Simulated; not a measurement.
Structure relaxation of KBrF4

All numbers below come from an electronic-structure code, DFT PBE, scalar-relativistic, plane waves, PAW. Cutoff 420 eV, Γ-centred k mesh, Gaussian smearing, no spin polarisation in the final step.

The start is a database structure of KBrF4, space group I4/mcm (No. 140).

```
CELL_PARAMETERS angstrom
-3.08500 3.08500 5.55000
3.08500 -3.08500 5.55000
3.08500 3.08500 -5.55000
ATOMIC_POSITIONS crystal
K 0.25000 0.25000 0.00000
K 0.75000 0.75000 0.00000
Br 0.50000 0.00000 0.50000
Br 0.00000 0.50000 0.50000
F 0.77300 0.27300 0.80400
F 0.27300 0.46900 0.50000
F 0.46900 0.96900 0.19600
F 0.96900 0.77300 0.50000
F 0.72700 0.53100 0.50000
F 0.22700 0.72700 0.19600
F 0.03100 0.22700 0.50000
F 0.53100 0.03100 0.80400
```

Steps on the 4×4×4 mesh (12 atoms). 7 of 7 steps are shown, and the free energy counts from the last. Trial steps that were taken back and renewals of the plane-wave basis can be among the rows.

| step | ΔF (meV/atom) | V (Å³/atom) | P (GPa) | largest force component (eV/Å) |
| --- | --- | --- | --- | --- |
| 1 | 18.6 | 17.61 | 4.49 | 0.560 |
| 2 | 8.5 | 18.89 | 0.78 | 0.262 |
| 3 | 4.9 | 18.66 | 0.14 | 0.052 |
| 4 | 4.6 | 18.60 | 0.01 | 0.002 |
| 5 | 0.5 | 18.60 | 0.44 | 0.003 |
| 6 | 0.8 | 18.87 | 0.11 | 0.002 |
| 7 | 0.0 | 18.87 | 0.14 | 0.001 |

A final relaxation ran on a 6×6×6 mesh. The relaxed crystal, I4/mcm (No. 140):

Space group I4/mcm (No. 140). a = 6.353 Å, b = 6.353 Å, c = 11.311 Å, α = 90.00°, β = 90.00°, γ = 90.00°
```tsv
atom	site	symmetry	x	y	z
K	4a	422	0.0000	0.0000	0.2500
Br	4d	m.mm	0.0000	0.5000	0.0000
F	16l	..m	0.1524	0.6524	0.1211
```

```
Volume per atom          : 19.02 Å³
Density                  : 2.84 g/cm³
Energy over the elements : -1.675 eV/atom
Gap on the 6×6×6 mesh    : 3.22 eV
```

The zero of energy is the elements' standard structures at the same level (F₂ as a molecule); no fitted shifts are applied.

The final run used a 6×6×6 mesh on its 12-atom cell and 0.02 eV smearing.

A structure relaxed within its symmetry needn't be a true minimum.

Cost: 3 runs of about 3.6 core-minutes in all, on Arm Neoverse V1 (shared hosts).